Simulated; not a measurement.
# TaCuN2 (R-3m): band structure with PBEsol

Aim: the band structure of TaCuN2 with PBEsol.

Program: an electronic-structure code. These are calculated values, not measurements. Logs are shortened: lines on timing, memory, paths and dates and some standing lists are left out, and cuts for length are marked.

### Step 1. The structure

The structure is trigonal, space group R-3m (No. 166). The conventional cell has a = 3.136 Å, b = 3.136 Å, c = 17.438 Å, α = 90.00°, β = 90.00°, γ = 120.00°. Ta (site symmetry -3m) has 6 N at 1.99 Å as nearest neighbours. Cu (site symmetry -3m) has 2 N at 2.08 Å as nearest neighbours. Around N (site symmetry 3m) lie 3 Ta at 1.99 Å and 1 Cu at 2.08 Å.

### Step 2. Band structure, PBEsol

The input, input.yaml:

```yaml
crystal:
  lattice:
    - [1.568, 0.9052852221, 5.8126666667]
    - [-1.568, 0.9052852221, 5.8126666667]
    - [0.0, -1.8105704442, 5.8126666667]
  atoms:
    - { symbol: Ta, position: [0.5, 0.5, 0.5] }
    - { symbol: Cu, position: [0.0, 0.0, 0.0] }
    - { symbol: "N", position: [0.881, 0.881, 0.881] }
    - { symbol: "N", position: [0.119, 0.119, 0.119] }
hamiltonian:
  xc: pbesol
  pseudopotentials: { kind: paw }
kpoints:
  mp_grid: { grid: [10, 10, 10] }
  band_path:
    path:
      - [[0.0, 0.0, 0.0], [0.5, 0.0, 0.0], [0.5, 0.1828373646, -0.1828373646]]
      - [[0.8171626354, 0.5, 0.1828373646], [0.5, 0.5, 0.5], [0.0, 0.0, 0.0], [0.3414186823, 0.0, -0.3414186823]]
      - [[0.6585813177, 0.3414186823, 0.0], [0.5, 0.5, 0.0], [0.6585813177, 0.6585813177, 0.1828373646], [0.5, 0.5, 0.5]]
      - [[0.5, 0.0, 0.0], [0.8171626354, 0.3414186823, 0.3414186823]]
    npoints: 14
scf:
  occupations: { method: fermi_dirac, width: 0.05 }
  n_extra_bands: 10
output:
  forces: true
  stress: true
  eigenvalues: true
  fatbands: true
```

Potentials or basis: built-in PAW.

On the command line:

```
$ dft run input.yaml --threads 2 --pin off --max-ram 5632MiB --backend cpu --events-out ev --progress --plain --runs-dir out
```

Output:

```text
Warning: RAYON_NUM_THREADS=2 ignored (pool sized by the plan → 2); use --threads N
basis.fft_grid_basis auto: the FFT boxes are laid along the combinations [[1, 0, -1], [0, 1, -1], [0, 0, 1]] of the cell's own vectors, 3.136, 3.136 and 6.088 Å long. The dense box has 24×24×45 points. Along the cell's own vectors, as sized, it would have 45×45×45, 3.52 times as many. Of the 12 symmetry operations that the crystal satisfies within crystal.symmetry.tolerance (time reversal apart; of a slab, those that keep its plane) the dense box along the cell's own vectors carries 12, and the one as laid loses 8 of those. basis.fft_grid_basis: typed keeps the cell's own vectors: state it where this run's energies or levels are differenced outside the engine with another run's, or held beside a run that keeps those vectors.
scf.n_extra_bands = 10 over 21 filled bands (N_el = 42.0): the run solves 31 bands
Engine: dft, aarch64-unknown-linux-gnu
Pseudopotentials: kind: paw
Pseudopotential: Ta, paw, valence charge 13, recommended cutoff 420 eV (normal), Ta.paw
Pseudopotential: Cu, paw, valence charge 19, recommended cutoff 420 eV (normal), Cu.paw
Pseudopotential: N, paw, valence charge 5, recommended cutoff 420 eV (normal), N.paw
Functional definition: PBEsol
  exchange = pbesol_x
  correlation = pbesol_c
Crystal: 4 atoms, lattice volume = 49.506 Å³
Basis set: ecut = 420 eV, 973 PW (Γ), FFT grids on a1−a3, a2−a3, a3, exchange–correlation on 48×48×90 points (8 copies of the dense FFT grid, shifted against one another)
Bands: 31, of which v1, the nominal top of the filled ones, is band 21 counted from 1 (20 counted from 0)
Symmetry: 12 space group operations
Space group: R-3m (ITA 166), of the structure as read, at distance tolerance 3.7e-5 Å
k-points: 116 of 1000
Non-local potential: Ta, projectors of the file, l = 0: 3, l = 1: 2, l = 2: 2, l = 3: 1
Non-local potential: Cu, projectors of the file, l = 0: 3, l = 1: 2, l = 2: 3, l = 3: 1
Non-local potential: N, projectors of the file, l = 0: 2, l = 1: 2, l = 2: 1
PAW form: soft (Blöchl's): semilocal exchange-correlation on the pseudo side does not see the compensation charge
PAW frozen core: Ta, regenerated for the run's functional, and the local potential with it (the file was generated under x = pbe(κ = 0.804, μ = 0.2195149727645171), c = pbe(β = 0.06672455060314922))
PAW frozen core: Cu, regenerated for the run's functional, and the local potential with it (the file was generated under x = pbe(κ = 0.804, μ = 0.2195149727645171), c = pbe(β = 0.06672455060314922))
PAW frozen core: N, regenerated for the run's functional, and the local potential with it (the file was generated under x = pbe(κ = 0.804, μ = 0.2195149727645171), c = pbe(β = 0.06672455060314922))
PAW one-centre angular grid: Ta, 590 points (default); XC on 64 Gauss nodes
PAW one-centre angular grid: Cu, 590 points (default); XC on 64 Gauss nodes
PAW one-centre angular grid: N, 110 points (default); XC on 64 Gauss nodes
Initial density: superposition of atomic densities (neutral atoms: chi_scale 0, normalization atom), corrected by the library's trained network
Initial wavefunctions: pseudopotential atomic-orbital guess
Functional: x = pbesol(κ = 0.804, μ = 0.12345679012345678), c = pbesol(β = 0.046)
SCF iter   1: F=—  HF=-17153.165807 eV  |F-HF|=—  |Δ(HF+E_count)|=         —  Δρ=1.72e-2  dr2=1.29e-1  ethr=1.77e-3  ⟨swp⟩=6.0  Hψ=15092  notcnv=0  defer=57
preconditioner: auto → none  [insulator: Δε(μ)=0.806 eV  Ē_g=11.777 eV  σ=0.050 eV  W_gap=1.00  n_scr=16 (ndim 8)  ℏωp=26.9 eV  f_vac=0.003  D(μ)=0.00/eV (n_scr^D=0)  ε∞_Penn≈6.2]
SCF iter   2: F=—  HF=-17153.143154 eV  |F-HF|=—  |Δ(HF+E_count)|=   2.27e-2  Δρ=5.73e-3  dr2=1.78e-2  ethr=3.07e-4  ⟨swp⟩=2.3  Hψ=5919  notcnv=0  defer=458
SCF iter   3: F=—  HF=-17153.139432 eV  |F-HF|=—  |Δ(HF+E_count)|=   3.72e-3  Δρ=3.30e-3  dr2=4.46e-3  ethr=4.24e-5  ⟨swp⟩=2.0  Hψ=4828  notcnv=0  defer=458
SCF iter   4: F=—  HF=-17153.138492 eV  |F-HF|=—  |Δ(HF+E_count)|=   9.40e-4  Δρ=5.39e-4  dr2=1.09e-4  ethr=1.06e-5  ⟨swp⟩=2.1  Hψ=4261  notcnv=0  defer=458
SCF iter   5: F=—  HF=-17153.138474 eV  |F-HF|=—  |Δ(HF+E_count)|=   1.78e-5  Δρ=5.62e-5  dr2=9.00e-7  ethr=2.60e-7  ⟨swp⟩=2.2  Hψ=4600  notcnv=0  defer=458
SCF iter   6: F=—  HF=-17153.138495 eV  |F-HF|=—  |Δ(HF+E_count)|=   2.04e-5  Δρ=1.17e-5  dr2=4.41e-8  ethr=2.38e-10  ⟨swp⟩=9.4  Hψ=17165  notcnv=0
SCF iter   7: F=-17153.138495 eV  HF=-17153.138495 eV  |F-HF|=3.17e-10  |Δ(HF+E_count)|=   1.01e-8  Δρ=2.18e-6  dr2=1.30e-9  ethr=1.05e-10  ⟨swp⟩=2.0  Hψ=10336  notcnv=0
SCF 1 converged in 7 iterations: F = -17153.138495 eV  dr2 = 1.30e-9
NSCF: frozen V_eff on 130 k-points
SCF converged after 7 iterations
Free energy (F): -17153.138495 eV
Harris-Foulkes:  -17153.138495 eV  (|F-HF|=3.17e-10)
Internal energy: -17153.138493 eV  (E = F + TS)
E sigma→0 (E₀):  -17153.138494 eV
Entropy (-TS):   -0.000002 eV (-0.000 meV/atom)
Fermi energy:    13.134657 eV
--- Per-component energies (eV) ---
  E_band       = -573.047534
  E_kinetic    = 933.345094
  E_local      = -6068.939554  (includes V_loc(G=0)·N_el)
  E_nonlocal   = 510.180594
  E_hartree    = 2569.742243
  E_xc         = -424.325085
  E_vxc        = -470.095772  (∫ρ·V_xc dr)
  E_paw        = -10152.054795  (= ΣΔE_a)
  E_vpaw       = -617.023013  (= ΣTr[D̂ρ^β])
  E_aug_tail   = 0.000495  (compensation charges beyond the density's cutoff)
  E_ewald      = -4521.563532
  E_core_change = 0.476046  (= ΣΔE_core)
  E_smearing   = -0.000002  (= −TS)
  E_closure    = -0.000000  (closes the sum)
  Σ components = -17153.138495   (vs F -17153.138495, Δ=0.00e0)
--- Forces (eV/Å), atoms counted from 1 ---
  atom   1  Ta     0.00000000     0.00000000     0.00000000
  atom   2  Cu    -0.00000000     0.00000000    -0.00000000
  atom   3  N     -0.00000000     0.00000000     6.40800475
  atom   4  N     -0.00000000    -0.00000000    -6.40800475
  max |Σ_I F_I| component: 6.07e-18 eV/Å
--- Stress (GPa, compression-positive) ---
       25.117199       0.000000       0.000000
        0.000000      25.117199       0.000000
        0.000000       0.000000       2.476047
  P = ⅓ Tr σ = 17.5701 GPa (175.701 kbar)
--- Band table (eV; the first three rows and the last of 116) ---
  k-point 0: bands = ["-98.7441", "-56.3988", "-56.2272", "-56.2272", "-55.4276", "-22.1511", "-21.8519", "-21.8519", "-4.0660", "0.0620", "5.4757", "6.1349", "6.1349", "9.4918", "10.2364", "10.8037", "10.8037", "11.0379", "11.0379", "12.2437", "12.2437", "14.0641", "14.3356", "14.3356", "17.1524", "20.4815", "22.8918", "23.6076", "23.6076", "24.4051", "28.0966"]
  k-point 1: bands = ["-98.7440", "-56.3987", "-56.2278", "-56.2274", "-55.4238", "-22.1394", "-21.9312", "-21.8683", "-3.8173", "-0.1691", "5.6611", "6.2040", "6.3272", "9.5182", "10.4820", "10.7717", "10.8397", "11.0078", "11.0248", "11.5384", "11.7682", "14.1507", "14.7784", "14.9178", "17.2332", "20.2141", "22.8594", "23.3034", "24.0049", "24.6254", "26.3326"]
  k-point 2: bands = ["-98.7440", "-56.3986", "-56.2292", "-56.2278", "-55.4138", "-22.1357", "-22.1055", "-21.9109", "-3.1603", "-0.6808", "6.1645", "6.3825", "6.8430", "9.2403", "10.2284", "10.7543", "10.7681", "10.9792", "10.9945", "11.2558", "11.4883", "14.3947", "15.2641", "15.8414", "17.1952", "19.6654", "22.7286", "22.7768", "23.5627", "24.4793", "25.8765"]
  k-point 115: bands = ["-98.7440", "-56.3988", "-56.2272", "-56.2272", "-55.4276", "-22.1515", "-21.8519", "-21.8519", "-4.0035", "-0.1796", "6.1648", "6.1648", "6.6131", "8.2351", "9.8105", "10.6642", "10.6642", "10.8137", "10.8137", "12.6988", "12.6988", "14.2968", "14.2968", "15.3427", "16.7743", "20.2450", "22.1372", "23.2036", "23.2036", "27.0483", "28.1752"]
```

It took 8.4 s on 2 threads of Arm Neoverse V1, shared host; peak memory 0.43 GiB.

Results:

| Item | Value |
| --- | --- |
| Free energy | -17153.1385 eV |
| Pressure | 17.6 GPa |
| Largest force | 6.408 eV/Å |
| Band gap on the k mesh | 0.94 eV, indirect (least direct gap 1.38 eV) |
| Band gap along the path | 0.84 eV, indirect (least direct gap 1.38 eV) |

Forces on the atoms (eV/Å):
```
Ta   0.000  0.000  0.000
Cu   0.000  0.000  0.000
N    0.000  0.000  6.408
N    0.000  0.000 -6.408
```

Stress tensor (GPa, compression positive):
```
25.12  0.00  0.00
 0.00 25.12  0.00
 0.00  0.00  2.48
```

Levels at the corners of the path, in eV from the valence-band top:
```csv
point,band 18,band 19,band 20,band 21,band 22,band 23,band 24,band 25
Γ,-1.66,-1.66,-0.46,-0.46,1.37,1.64,1.64,4.45
L,-1.39,-1.12,-1.08,-0.36,1.06,3.17,3.43,3.97
B1,-1.78,-1.69,-0.81,-0.71,1.08,3.74,4.12,4.16
B,-1.78,-1.69,-0.81,-0.71,1.08,3.74,4.12,4.16
Z,-1.89,-1.89,0.00,0.00,1.60,1.60,2.64,4.08
Γ,-1.66,-1.66,-0.46,-0.46,1.37,1.64,1.64,4.45
X,-1.77,-1.76,-0.77,-0.72,1.03,3.92,4.05,4.30
Q,-1.77,-1.76,-0.77,-0.72,1.03,3.92,4.05,4.30
F,-1.82,-1.60,-1.39,-0.89,2.17,2.62,2.86,3.46
P1,-1.40,-1.36,-1.30,-0.79,1.56,2.79,3.28,3.45
Z,-1.89,-1.89,0.00,0.00,1.60,1.60,2.64,4.08
L,-1.39,-1.12,-1.08,-0.36,1.06,3.17,3.43,3.97
P,-1.40,-1.36,-1.30,-0.79,1.56,2.79,3.28,3.45
```

Caveat: the k mesh misses the band edges, so the gap on the mesh is wider than the one along the path; the pressure holds a Pulay correction of +0.4 GPa for the finite cutoff; spin-orbit coupling is left out, which moves the levels of the heavy elements; the PAW data sets come from PBE, with cores solved anew for the run's functional, which leaves a small shift of forces and pressure; forces of over 1 eV/Å show positions far from the minimum, so gaps and moduli don't describe the material at rest. As with any semilocal functional, this PBEsol gap is likely too small.
